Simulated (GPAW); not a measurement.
Runs of GPAW 26.7.0 on CaF2. It takes space group P4/mmm (No. 123, tetragonal). Conventional cell: a = 3.750 Å, b = 3.750 Å, c = 3.023 Å, α = 90.00°, β = 90.00°, γ = 90.00°. Around Ca (site symmetry 4/mmm) lie 8 F at 2.41 Å. F (site symmetry mmm) has 4 Ca at 2.41 Å and 4 F at 2.65 Å as nearest neighbours. The cell comes from a database or a generator and needn't be the stable form of this composition.

```tsv
task	level	potentials or basis	k mesh	band path	band points	gap on the mesh (eV)	pressure (GPa)
band structure	PBE	GPAW PAW data sets (gpaw-data 1.2.1), pw	6 × 6 × 7	GXMGZRAZ,XR,MA	100	(a)	(b)
band structure	LDA	the program's PAW data sets (release 1.2.1) made for this functional, pw	6 × 6 × 7	GXMGZRAZ,XR,MA	100	4.91	-9.2
single point	TB-mBJ	GPAW PAW data sets for LDA (gpaw-data 1.2.1), pw	6 × 6 × 8	-	-	7.14	-
band structure	r2SCAN	GPAW PAW data sets (gpaw-data 1.2.1), pw	6 × 6 × 7	GXMGZRAZ,XR,MA	100	5.82	-4.6
```

Alike in all rows: no spin polarisation; cell as given; cutoff (eV) 800; smearing fermi-dirac 0.05 eV.

Question: Fill in the values left out.

Answer: (a) 5.17; (b) -1.3.

Caveats: the PAW data sets were made with another functional, which shifts forces and pressure a little (some runs); a model potential gives levels but no total energy (some runs).

A k mesh can miss the band edges.

Wall-clock times with 3 atoms in the input: PBE band structure, 2.3 min; LDA band structure, 2.9 min; TB-mBJ single point, 4.7 min; r2SCAN band structure, 6.5 min. They ran on one thread of Intel Xeon at 2.5 GHz (Skylake/Cascade Lake). This isn't a like-for-like benchmark. The hosts were shared with other jobs.
